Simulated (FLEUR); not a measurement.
An input for FLEUR MaX-R8.1 (later development tree) (MnAu):

Contents of crystal.txt:

```
MnAu
&input cartesian=F /
3.1756804893  0.0000000000  0.0000000000
0.0000000000  3.2077580700  0.0000000000
0.0000000000  0.0000000000  3.2077580700
1.8897261246
1.0 1.0 1.0

2
79 0.0000000000  0.0000000000  0.0000000000
25 0.5000000000  0.5000000000  0.5000000000 : 4.001

&kpt div1=6 div2=6 div3=6 gamma=T /
```

Potentials or basis: all-electron, FLAPW.

Run with:

```console
$ inpgen -f crystal.txt -profile fastHighL
$ # inp.xml edited to the form shown
$ fleur_MPI
```

Q: How does this run end?

A: The run stopped without a result. It printed:

Output:

```text
Welcome to FLEUR - inpgen   (www.flapw.de)
      MaX-Release 8.1          (www.max-centre.eu)
 NOTE: right now the "-profile" option is under development and experimental.
 Using profile "fastHighL".
************FLEUR-Warning*****************
Error message: Tetragonal systems should have a==b and c different (x==y,z different), they will be treated orthorhombic if this warning is ignored
*****************************************
Warnings not ignored. To make the warning nonfatal create a file 'JUDFT_WARN_ONLY' in the working directory or start FLEUR with the -warn_only command line option.
STOP 1
Memory (rank 0): 0.014 GB (peak 0.014 GB)
```

The PBEsol single point behind this (2 atoms in its input) lasted 0.44 s of wall time on one thread of Arm Neoverse V1. The command was `inpgen -f crystal.txt -profile fastHighL; fleur_MPI`. The host was shared, so the time is rough.
